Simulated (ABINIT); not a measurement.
The system is GaP.

```
Ga P
1.0
     3.84172    0.00000    0.00000
    -1.92086    3.32703    0.00000
     0.00000    0.00000    6.33293
Ga P
2 2
Direct
  0.33333 0.66667 0.00005
  0.66667 0.33333 0.50005
  0.33333 0.66667 0.37395
  0.66667 0.33333 0.87395
```

Measurements of this composition are mostly on another form, of space group No. 216.

* Program: ABINIT 10.8.3 (patched build)
* Task: relaxation of cell and atoms
* Functional: PBE
* Potentials or basis: SPMS NC PBE v1.0
* Cutoff: 952 eV
* k mesh: 6 × 6 × 3
* Occupations: fermi-dirac, width 0.05 eV
* Spin: no spin polarisation

At the start: pressure 2.7 GPa; volume 20.24 Å³/atom.

Problem. Where does the relaxation end?

Solution. Over 9 steps the energy falls by 5.7 meV/atom and the volume is 20.92 Å³/atom (+3.4 %); space group P6_3mc (No. 186, to 0.05 Å).

Step by step:
```
step  energy change (eV)  largest force (eV/Å)  pressure (GPa)  volume (Å³)
   1              0.0000                0.0066            2.74        80.94
   2             -0.0101                0.0018            2.01        81.63
   3             -0.0227                0.0088            0.09        83.59
   4             -0.0227                0.0077            0.00        83.68
   5             -0.0227                0.0063           -0.01        83.69
   6             -0.0227                0.0006           -0.01        83.70
   7             -0.0227                0.0010           -0.01        83.69
   8             -0.0227                0.0011            0.00        83.68
   9             -0.0227                0.0007            0.00        83.68
```

Final structure:
```cif
data_structure
_symmetry_space_group_name_H-M 'P 1'
_symmetry_Int_Tables_number 1
_cell_length_a 3.8855
_cell_length_b 3.8855
_cell_length_c 6.4000
_cell_angle_alpha 90.000
_cell_angle_beta 90.000
_cell_angle_gamma 120.000
_cell_volume 83.68
loop_
_atom_site_label
_atom_site_type_symbol
_atom_site_fract_x
_atom_site_fract_y
_atom_site_fract_z
_atom_site_occupancy
Ga1 Ga 0.33333 0.66667 0.99996 1
Ga2 Ga 0.66667 0.33333 0.49996 1
P1 P 0.33333 0.66667 0.37404 1
P2 P 0.66667 0.33333 0.87404 1
```

Caveat: an odd mesh through Γ misses points on the zone boundary, where band edges often lie.

Run time: the PBE cell relaxation behind this (4 atoms in its input) took 23 min (wall time) on one thread of Intel Xeon Platinum 8259CL (Skylake/Cascade Lake). Launch command: `abinit run.abi > log 2>&1`. The host was shared with other jobs, which can slow a run.
